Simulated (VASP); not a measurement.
# HBr (Cmc2_1) in VASP: further runs

One crystal, HBr, is run at these levels: PBE; tasks: single point, relaxation of cell and atoms.

All numbers are computed with VASP 6.6.1; they aren't measurements. Logs are shortened: lines on timing, memory, paths and dates and some standing lists are left out, and cuts for length are marked.

## Step 1: Starting point

It takes space group Cmc2_1 (No. 36, orthorhombic). The conventional cell has a = 7.645 Å, b = 5.722 Å, c = 5.480 Å, α = 90.00°, β = 90.00°, γ = 90.00°. H (site symmetry m) has 1 Br at 1.47 Å as nearest neighbours. Br (site symmetry m) has 1 H at 1.47 Å as nearest neighbours.

The cell comes from a database or a generator and needn't be the stable form of this composition.

## Step 2: Single point, PBE

INCAR reads:

```
SYSTEM = HBr
PREC     = Accurate       ! precision mode
ENCUT    = 520            ! plane-wave cutoff, eV
EDIFF    = 1E-6           ! SCF threshold, eV
ISMEAR   = 0              ! smearing method
SIGMA    = 0.02           ! smearing width, eV
LREAL    = .FALSE.        ! projectors in reciprocal space
LASPH    = .TRUE.         ! aspherical terms in the spheres
NELM     = 60             ! most SCF steps
ALGO     = Fast           ! electronic algorithm
ISIF     = 2              ! what is computed and relaxed
LWAVE    = .FALSE.        ! write WAVECAR
LCHARG   = .FALSE.        ! write CHGCAR
GGA      = PE             ! functional
NBANDS   = 16             ! bands
```

KPOINTS reads:

```
Automatic mesh
0
G
  6 6 4
  0 0 0
```

POSCAR reads:

```
HBr
1.0
    3.8226341706     -2.8611000025      0.0000000000
    3.8226341706      2.8611000025      0.0000000000
    0.0000000000      0.0000000000      5.4799909662
H Br
2 2
Direct
    0.9485791776      0.0514208224      0.6856871744
    0.0514208224      0.9485791776      0.1856871744
    0.7702377215      0.2297622785      0.4933128356
    0.2297622785      0.7702377215      0.9933128356
```

Potentials or basis: VASP PAW PBE potentials, release 64 (H, Br).

On the command line:

```sh
> cat potpaw_PBE.64/H/POTCAR potpaw_PBE.64/Br/POTCAR > POTCAR
> mpirun -np 1 vasp_std > vasp.out
```

OUTCAR:

```text
SYSTEM = HBr
   PREC = Accurate
   ENCUT = 520
   EDIFF = 1E-6
   ISMEAR = 0
   LREAL = .FALSE.
   LASPH = .TRUE.
   NELM = 60
   ISIF = 2
   GGA = PE

 ion  position               nearest neighbor table
   1  0.949  0.051  0.686-   3 1.47
   2  0.051  0.949  0.186-   4 1.47
   3  0.770  0.230  0.493-   1 1.47
   4  0.230  0.770  0.993-   2 1.47

  LATTYP: Found a base centered orthorhombic cell.
 ALAT       =     5.7222000050
 B/A-ratio  =     1.3360714995
 C/A-ratio  =     0.9576720425

  Lattice vectors:

 A1 = (  -3.8226341706,  -2.8611000025,   0.0000000000)
 A2 = (   3.8226341706,  -2.8611000025,   0.0000000000)
 A3 = (   0.0000000000,   0.0000000000,   5.4799909662)

Analysis of symmetry for initial positions (statically):
=====================================================================
 Subroutine PRICEL returns:
 Original cell was already a primitive cell.

 Routine SETGRP: Setting up the symmetry group for a
 base centered orthorhombic supercell.

 Subroutine GETGRP returns: Found  4 space group operations
 (whereof  2 operations were pure point group operations)
 out of a pool of  8 trial point group operations.

The static configuration has the point symmetry C_1h.
 The point group associated with its full space group is C_2v.

Analysis of symmetry for dynamics (positions and initial velocities):
=====================================================================
 Subroutine PRICEL returns:
 Original cell was already a primitive cell.

 Routine SETGRP: Setting up the symmetry group for a
 base centered orthorhombic supercell.

 Subroutine GETGRP returns: Found  4 space group operations
 (whereof  2 operations were pure point group operations)
 out of a pool of  8 trial point group operations.

The dynamic configuration has the point symmetry C_1h.
 The point group associated with its full space group is C_2v.

 Subroutine INISYM returns: Found  4 space group operations
 (whereof  2 operations are pure point group operations),
 and found     1 'primitive' translations

----------------------------------------------------------------------------------------

                                     Primitive cell

  volume of cell :     119.8686

  direct lattice vectors                    reciprocal lattice vectors
     3.822634171 -2.861100003  0.000000000     0.130799856 -0.174757960  0.000000000
     3.822634171  2.861100003  0.000000000     0.130799856  0.174757960  0.000000000
     0.000000000  0.000000000  5.479990966     0.000000000  0.000000000  0.182482053

  length of vectors
     4.774769652  4.774769652  5.479990966     0.218286388  0.218286388  0.182482053

  position of ions in fractional coordinates (direct lattice)
     0.948579178  0.051420822  0.685687174
     0.051420822  0.948579178  0.185687174
     0.770237722  0.229762278  0.493312836
     0.229762278  0.770237722  0.993312836

  ion indices of the primitive-cell ions
   primitive index   ion index
                 1           1
                 2           2
                 3           3
                 4           4

----------------------------------------------------------------------------------------

 KPOINTS: Automatic mesh

Automatic generation of k-mesh.
 Grid dimensions read from file:
 generate k-points for:    6    6    4

 Generating k-lattice:

  Cartesian coordinates                     Fractional coordinates (reciprocal lattice)
     0.021799976 -0.029126327  0.000000000     0.166666667  0.000000000  0.000000000
     0.021799976  0.029126327  0.000000000     0.000000000  0.166666667  0.000000000
     0.000000000  0.000000000  0.045620513     0.000000000  0.000000000  0.250000000

  Length of vectors
     0.036381065  0.036381065  0.045620513

  Shift w.r.t. Gamma in fractional coordinates (k-lattice)
     0.000000000  0.000000000  0.000000000

 Subroutine IBZKPT returns following result:
 ===========================================

 Found     39 irreducible k-points:

 Following reciprocal coordinates:
            Coordinates               Weight
  0.000000  0.000000  0.000000      1.000000
  0.166667 -0.000000  0.000000      4.000000
  0.333333  0.000000  0.000000      4.000000
  0.500000 -0.000000  0.000000      2.000000
  0.166667  0.166667  0.000000      2.000000
  0.333333  0.166667  0.000000      4.000000
[... 16 lines left out ...]
  0.333333  0.333333  0.250000      4.000000
  0.500000  0.333333  0.250000      8.000000
 [... further k-points ...]
   k-points           NKPTS =     39   k-points in BZ     NKDIM =     39   number of bands    NBANDS=     16
   number of dos      NEDOS =    301   number of ions     NIONS =      4
   total plane-waves  NPLWV =  54432
   dimension x,y,z NGX =    36 NGY =   36 NGZ =   42
   dimension x,y,z NGXF=    72 NGYF=   72 NGZF=   84
   ions per type =               2   2
   NGX,Y,Z   is equivalent  to a cutoff of  12.53, 12.53, 12.74 a.u.
   NGXF,Y,Z  is equivalent  to a cutoff of  25.07, 25.07, 25.48 a.u.
 SYSTEM =  HBr
   PREC   = accura    normal or accurate (medium, high low for compatibility)
   ISTART =      0    job   : 0-new  1-cont  2-samecut
   ICHARG =      2    charge: 1-file 2-atom 10-const
   ISPIN  =      1    spin polarized calculation?
   LNONCOLLINEAR =      F non collinear calculations
   LSORBIT =      F    spin-orbit coupling
   LASPH  =      T    aspherical Exc in radial PAW
   ENCUT  =  520.0 eV  38.22 Ry    6.18 a.u.   8.88  8.88 10.19*2*pi/ulx,y,z
   NELM   =     60;   NELMIN=  2; NELMDL= -5     # of ELM steps
   EDIFF  = 0.1E-05   stopping-criterion for ELM
   LREAL  =      F    real-space projection
   EDIFFG = 0.1E-04   stopping-criterion for IOM
   NSW    =      0    number of steps for IOM
   IBRION =     -1    ionic relax: 0-MD 1-quasi-New 2-CG
   NFREE  =      0    steps in history (QN), initial steepest desc. (CG)
   ISIF   =      2    stress and relaxation
   ISYM   =      2    0-nonsym 1-usesym 2-fastsym
   POTIM  = 0.5000    time-step for ionic-motion
   TEBEG  =    0.0;   TEEND  =   0.0 temperature during run
   PSTRESS=    0.0 pullay stress
   NELECT =      16.0000    total number of electrons
   NUPDOWN=      -1.0000    fix difference up-down
   EMIN   =  10.00;   EMAX   =-10.00  energy-range for DOS
   EFERMI =   0.00;   METHOD = LEGACY
   ISMEAR =     0;   SIGMA  =   0.02  broadening in eV -4-tet -1-fermi 0-gaus
   EFERMI_NEDOS =   21; number of points for ismear=-14 and -15
   IALGO  =     68    algorithm
   IMIX   =      4    mixing-type and parameters
     AMIX     =   0.40;   BMIX     =  1.00
     AMIX_MAG =   1.60;   BMIX_MAG =  1.00
  volume/ion in A,a.u.               =      29.97       202.23
  Fermi-wavevector in a.u.,A,eV,Ry     =   0.836655  1.581048  9.523958  0.699991
  Thomas-Fermi vector in A             =   1.950415
   LORBIT       =      0    0 simple, 1 ext, 2 COOP (PROOUT), +10 PAW based schemes
   GGA     = PE    functional components
   LHFCALC =     F    Hartree Fock is set to
   AEXX    =    0.0000 exact exchange contribution
   IVDW    =     0    specifies the selected vdW correction
   LEPSILON=     F    determine dielectric tensor
   LRPA    =     F    only Hartree local field effects (RPA)
 non-spin polarized calculation
 RMM-DIIS sequential band-by-band and
 Gauss-broadening in eV      SIGMA  =   0.02
  energy-cutoff  :      520.00
  volume of cell :      119.87
 maximum number of plane-waves:      3244
   NGX = 17   NGY = 17   NGZ = 21

 number of electron      15.9999996 magnetization

 Free energy of the ion-electron system (eV)
  ---------------------------------------------------
  ext. energy  EPLUGINS =         0.00000000
  ---------------------------------------------------
  free energy    TOTEN  =       -11.07669743 eV

  energy without entropy =      -11.07669743  energy(sigma->0) =      -11.07669743

 E-fermi :  -3.4548     XC(G=0):  -6.1149

 val. band max:       -3.5586852130   @ k =  -0.3333   0.3333   0.0000
 cond. band min:       1.4233802469   @ k =   0.0000   0.0000   0.0000
 fundamental gap:      4.9820654600
 Fermi energy:        -3.4548157864

 k-point     1 :       0.0000    0.0000    0.0000
  band No.  band energies     occupation
      1     -17.1177      2.00000
      2     -16.5855      2.00000
      3      -7.7460      2.00000
      4      -7.1694      2.00000
      5      -3.7891      2.00000
      6      -3.7751      2.00000
[... 8 lines left out ...]
     15       8.5619      0.00000
     16       8.9030      0.00000

 k-point     2 :       0.1667   -0.0000    0.0000
  band No.  band energies     occupation
      1     -17.0982      2.00000
      2     -16.5989      2.00000
      3      -7.7379      2.00000
      4      -7.1517      2.00000
      5      -3.9182      2.00000
      6      -3.8436      2.00000
[... 8 lines left out ...]
     15       8.2082      0.00000
     16       8.4212      0.00000

 k-point     3 :       0.3333    0.0000    0.0000
  band No.  band energies     occupation
      1     -17.0551      2.00000
      2     -16.6297      2.00000
      3      -7.7229      2.00000
      4      -7.1125      2.00000
      5      -4.1829      2.00000
      6      -3.9901      2.00000
[... 8 lines left out ...]
     15       7.5679      0.00000
     16       8.0296      0.00000

 k-point     4 :       0.5000   -0.0000    0.0000
  band No.  band energies     occupation
      1     -17.0308      2.00000
      2     -16.6480      2.00000
      3      -7.7158      2.00000
      4      -7.0909      2.00000
      5      -4.3061      2.00000
      6      -4.0646      2.00000
[... 8 lines left out ...]
     15       7.0445      0.00000
     16       7.8145      0.00000
[... 324 lines left out ...]
 k-point    22 :      -0.1667    0.1667    0.2500
  band No.  band energies     occupation
      1     -17.0020      2.00000
      2     -16.6931      2.00000
      3      -7.6970      2.00000
      4      -7.2393      2.00000
      5      -4.0778      2.00000
      6      -3.8484      2.00000
[... 8 lines left out ...]
     15       7.6825      0.00000
     16       8.6730      0.00000

 k-point    23 :       0.3333    0.3333    0.2500
  band No.  band energies     occupation
      1     -17.0019      2.00000
      2     -16.6623      2.00000
      3      -7.6122      2.00000
      4      -7.3072      2.00000
      5      -4.2751      2.00000
      6      -3.9663      2.00000
[... 8 lines left out ...]
     15       7.6041      0.00000
     16       8.4820      0.00000

 k-point    24 :       0.5000    0.3333    0.2500
  band No.  band energies     occupation
      1     -16.9850      2.00000
      2     -16.6709      2.00000
      3      -7.6350      2.00000
      4      -7.3089      2.00000
      5      -4.3303      2.00000
      6      -4.0855      2.00000
[... 8 lines left out ...]
     15       7.7610      0.00000
     16       9.2564      0.00000

 [... further k-points ...]
[... 5 lines left out ...]
  --------------------------------------------------------------------------------------
  -------------------------------------------------------------------------------------
  Total       -0.0165683     -0.0205012     -0.0096347      0.0000000      0.0000000      0.0000000
  in kB       -0.2214533     -0.2740207     -0.1287788      0.0000000      0.0000000      0.0000000
  external PRESSURE =      -0.2080843 kB  Pullay stress =       0.0000000 kB

 VOLUME and BASIS-vectors are now :
 -----------------------------------------------------------------------------
  energy-cutoff  :      520.00
  volume of cell :      119.87
      direct lattice vectors                 reciprocal lattice vectors
     3.822634171 -2.861100003  0.000000000     0.130799856 -0.174757960  0.000000000
     3.822634171  2.861100003  0.000000000     0.130799856  0.174757960  0.000000000
     0.000000000  0.000000000  5.479990966     0.000000000  0.000000000  0.182482053

 POSITION                                       TOTAL-FORCE (eV/Angst)
 -----------------------------------------------------------------------------------
      3.82263     -2.56686      3.75756         0.000000     -0.005767      0.005949
      3.82263      2.56686      1.01756         0.000000      0.005767      0.005949
      3.82263     -1.54635      2.70335         0.000000      0.006167     -0.005949
      3.82263      1.54635      5.44335         0.000000     -0.006167     -0.005949
 -----------------------------------------------------------------------------------
    total drift:                                0.000000     -0.000000      0.000324

  FREE ENERGIE OF THE ION-ELECTRON SYSTEM (eV)
  ---------------------------------------------------
  free  energy   TOTEN  =       -11.0766974305 eV

  energy  without entropy=      -11.0766974305  energy(sigma->0) =      -11.07669743
```

Wall time 75 s (1 thread of Intel Xeon Platinum 8488C (Sapphire Rapids), shared host); peak memory 0.25 GiB.

Results:

| Property | Result |
| --- | --- |
| Free energy | -11.0767 eV |
| Pressure | 0.0 GPa |
| Largest force | 0.009 eV/Å |
| Band gap on the k mesh | 4.98 eV, indirect (least direct gap 5.03 eV) |

Forces in eV/Å, atoms in the order of the input:
```
H    0.000 -0.006  0.006
H    0.000  0.006  0.006
Br   0.000  0.006 -0.006
Br   0.000 -0.006 -0.006
```

A k mesh can miss the band edges. PBE gaps usually lie below the measured ones, often by a third to a half.

## Step 3: Relaxation of cell and atoms, PBE

This run uses another cell than the first one, of 23.99 Å³/atom, 0.801 times its volume.

INCAR reads:

```
SYSTEM = HBr
  PREC = Accurate
  ENCUT = 600
  EDIFF = 1E-7
  ISMEAR = 0
  SIGMA = 0.02
  LREAL = .False.
  LASPH = .True.
  NELM = 80
  ALGO = Fast
  ISIF = 3
  LWAVE = .False.
  LCHARG = .False.
  GGA = PE
  IBRION = 2
  NSW = 100
  EDIFFG = -0.01
```

KPOINTS reads:

```
Automatic mesh
0
Gamma
  6 6 4
  0 0 0
```

POSCAR reads:

```
HBr
1.0
    3.2539243700     -2.7044308200      0.0000000000
    3.2539243700      2.7044308200      0.0000000000
    0.0000000000      0.0000000000      5.4523062700
H Br
2 2
Direct
    0.9440702200      0.0559297800      0.6817123900
    0.0559297800      0.9440702200      0.1817123700
    0.7513659600      0.2486340700      0.4972876300
    0.2486340700      0.7513659600      0.9972876300
```

Potentials or basis: VASP PAW PBE potentials, release 64 (H, Br).

On the command line:

```sh
> cat potpaw_PBE.64/H/POTCAR potpaw_PBE.64/Br/POTCAR > POTCAR
> mpirun -np 1 vasp_std > vasp.out
```

Run time: 8.6 min. Hardware: 1 thread of Intel Xeon Platinum 8488C (Sapphire Rapids), shared host; peak memory 0.27 GiB.

Results (log left out):

```yaml
Free_energy: -11.0733 eV
Relaxed_volume: 28.90 Å³/atom
Relaxed_cell: a = 4.677 Å, b = 4.677 Å, c = 5.492 Å, α = 90.00°, β = 90.00°, γ = 74.25°
Space_group_after_relaxing_to_0.05_Å: Cmc2_1 (No. 36)
Energy_gained_by_relaxing: 9.7 meV/atom
Ionic_steps: 18
Pressure_after_relaxing: 0.0 GPa
Band_gap_on_the_k_mesh: 4.96 eV, indirect (least direct gap 4.98 eV)
```

Step by step:
```
step  energy change (eV)  largest force (eV/Å)  pressure (GPa)  volume (Å³)
   1              0.0000                0.2940            1.00        95.96
   2              0.0029                0.5022           -0.49        98.06
   3             -0.0065                0.1074            0.30        96.90
   4             -0.0093                0.1017            0.28        97.69
   5             -0.0168                0.0852            0.21       100.08
   6             -0.0272                0.0552            0.10       104.96
   7             -0.0344                0.0303           -0.05       115.13
   8             -0.0358                0.0210           -0.04       114.96
   9             -0.0380                0.0117            0.02       114.39
  10             -0.0381                0.0170            0.04       114.29
  11             -0.0368                0.1738           -0.26       115.07
  12             -0.0381                0.0262           -0.02       114.43
  13             -0.0383                0.0222           -0.01       114.61
  14             -0.0387                0.0134           -0.01       115.13
  15             -0.0387                0.0147           -0.02       116.17
  16             -0.0388                0.0119           -0.01       115.64
  17             -0.0387                0.0478            0.08       115.48
  18             -0.0388                0.0018            0.01       115.61
```

Final structure:
```
CELL_PARAMETERS angstrom
3.72888 -2.82251 0.00000
3.72888 2.82251 0.00000
0.00000 0.00000 5.49227
ATOMIC_POSITIONS crystal
H 0.94810 0.05190 0.68566
H 0.05190 0.94810 0.18566
Br 0.76760 0.23239 0.49334
Br 0.23239 0.76760 0.99334
```

Levels at points of the mesh, in eV from the valence-band top:
| k point | band 5 | band 6 | band 7 | band 8 | band 9 | band 10 | band 11 | band 12 |
| --- | --- | --- | --- | --- | --- | --- | --- | --- |
| (0.00, 0.00, 0.00) | -0.24 | -0.22 | -0.08 | -0.03 | 4.96 | 6.06 | 7.45 | 8.67 |
| (0.50, 0.00, 0.00) | -0.81 | -0.56 | -0.28 | -0.18 | 6.73 | 6.98 | 8.44 | 8.50 |
| (0.50, 0.50, 0.00) | -1.05 | -0.41 | -0.30 | -0.04 | 5.70 | 5.82 | 7.45 | 8.76 |
| (0.00, 0.00, 0.50) | -0.53 | -0.53 | -0.04 | -0.04 | 6.90 | 6.90 | 7.75 | 7.75 |
| (0.50, 0.00, 0.50) | -0.41 | -0.41 | -0.11 | -0.11 | 6.00 | 6.00 | 8.25 | 8.25 |
| (0.50, 0.50, 0.50) | -0.58 | -0.58 | -0.58 | -0.58 | 6.82 | 6.82 | 9.05 | 9.05 |

Caveat: the volume moved by over 15 % at a fixed basis, so the end points are rough. A k mesh can miss the band edges.

(Continued in part 2 of 3.)
